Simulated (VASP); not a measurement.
Crystal: SnF3.

```
CELL_PARAMETERS angstrom
0.00000 4.34898 4.34898
4.34898 0.00000 4.34898
4.34898 4.34898 0.00000
ATOMIC_POSITIONS crystal
Sn 0.50000 0.50000 0.50000
Sn 0.00000 0.00000 0.00000
F 0.72819 0.27181 0.72819
F 0.27181 0.27181 0.72819
F 0.27181 0.72819 0.27181
F 0.27181 0.72819 0.72819
F 0.72819 0.27181 0.27181
F 0.72819 0.72819 0.27181
```

The cell comes from a database or a generator and needn't be the stable form of this composition.

| Quantity | Value |
| --- | --- |
| Program | VASP 6.6.1 |
| Task | relaxation of cell and atoms |
| Functional | PBE |
| Potentials or basis | VASP PAW PBE potentials, release 64 (Sn_d, F) |
| Cutoff | 600 eV |
| k mesh | 6 × 6 × 6 |
| Occupations | gaussian, width 0.02 eV |
| Spin | no spin polarisation |

At the start: pressure 2.7 GPa; volume 20.56 Å³/atom.

Question: How do energy, volume and symmetry change on relaxing?

Answer: Over 6 steps the energy falls by 6.3 meV/atom and the volume is 21.26 Å³/atom (+3.4 %); space group Fm-3m (No. 225, to 0.05 Å).

Step by step:
```
step  energy change (eV)  largest force (eV/Å)  pressure (GPa)  volume (Å³)
   1              0.0000                0.3731            2.66       164.51
   2             -0.0238                0.3417           -1.51       172.77
   3             -0.0491                0.0673            0.13       169.21
   4             -0.0491                0.0592            0.19       169.12
   5             -0.0502                0.0288            0.09       169.60
   6             -0.0506                0.0004            0.02       170.06
```

Final structure:
```
Sn F
1.0
     0.00000    4.39732    4.39732
     4.39732    0.00000    4.39732
     4.39732    4.39732    0.00000
Sn F
2 6
Direct
  0.50000 0.50000 0.50000
  0.00000 0.00000 0.00000
  0.72875 0.27125 0.72875
  0.27125 0.27125 0.72875
  0.27125 0.72875 0.27125
  0.27125 0.72875 0.72875
  0.72875 0.27125 0.27125
  0.72875 0.72875 0.27125
```

Run time: the PBE cell relaxation behind this (8 atoms in its input) took 9.3 min of wall time on one MPI rank of Intel Xeon Platinum 8488C (Sapphire Rapids). The command was `mpirun -np 1 vasp_std > vasp.out`. The host was shared with other jobs, which can slow a run.
